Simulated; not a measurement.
Mg in its lowest state found on the top face of a (110) slab of Al2Cu (I4/mcm (No. 140)), 8 planes, outer planes Al (top) and Al (bottom); 1 a cell of 20.46 Å², its atoms last:

```yaml
crystal:
  lattice:
    - [4.82785, 0.00000, 0.00000]
    - [-2.41392, 4.23776, 0.00000]
    - [0.00000, 0.00000, 26.12520]
  atoms:
    - { symbol: Al, position: [0.40932, 0.81864, 0.32536] }
    - { symbol: Al, position: [0.09068, 0.18136, 0.32536] }
    - { symbol: Al, position: [0.75000, 0.50000, 0.37704] }
    - { symbol: Cu, position: [0.75000, 0.00000, 0.40646] }
    - { symbol: Cu, position: [0.25000, 0.00000, 0.40646] }
    - { symbol: Al, position: [0.25000, 0.50000, 0.43588] }
    - { symbol: Al, position: [0.90974, 0.81948, 0.48796] }
    - { symbol: Al, position: [0.58969, 0.17937, 0.48819] }
    - { symbol: Al, position: [0.25080, 0.50160, 0.53919] }
    - { symbol: Cu, position: [0.24970, 0.99732, 0.56891] }
    - { symbol: Cu, position: [0.74762, 0.99732, 0.56891] }
    - { symbol: Al, position: [0.75145, 0.50290, 0.59376] }
    - { symbol: Mg, position: [0.13946, 0.27891, 0.64633] }
```

Level of theory: DFT PBEsol, scalar-relativistic, plane waves, PAW. Settings: cutoff 420 eV, Γ-centred mesh 7×7×1 on the computed 13-atom cell, Gaussian smearing of 0.10 eV; no spin polarisation. The cell repeats along c with a dipole correction in the vacuum.

The clean top face has a work function of 4.33 eV. Adsorption changes the slab's dipole along +c by Δp = +0.0996 e·Å a cell (+0.48 D an adsorbate).

Problem. What change of work function does the Helmholtz equation give?

Solution. A sheet of dipoles makes a step in an electron's potential energy of −e·Δp/(ε0·A), and e/ε0 = 180.95 eV·Å for Δp in e·Å: −180.95 × (0.0996)/20.46 = -0.88 eV. This is the change of φ(top) − φ(bottom). If the bottom face is unmoved, φ(top) becomes 3.45 eV.

Problem. How does that compare with the calculation?

Solution. φ(top) changes by -0.86 eV and φ(bottom) by +0.02 eV, so their difference changes by -0.88 eV. The bottom face hardly moves.

Problem. What does the sign say about the electrons?

Solution. The change of dipole points out of the surface, so the work function falls. Electrons move towards the slab, or their spill-out is pushed back. Δp also holds the adsorbate's own dipole and the moves of the surface atoms, so it isn't a charge transfer alone.

Wall time of the runs, where recorded: PBEsol single point, 30 s on one thread (processor not recorded); PBEsol cell relaxation (6 atoms), 95 s on one thread of AMD EPYC 7R43 (Zen 3); PBEsol relaxation (4 runs, 12 to 13 atoms), 2 to 9.4 min each on 2 threads of Arm Neoverse V2. Launch command of the longest: `dft run input.yaml --threads 2 --pin off --max-ram 5120MiB --backend cpu --events-out ev --progress --plain --runs-dir out`. The times give a sense of scale, and aren't a controlled comparison. Some hosts were shared with other jobs. The program was a development build.
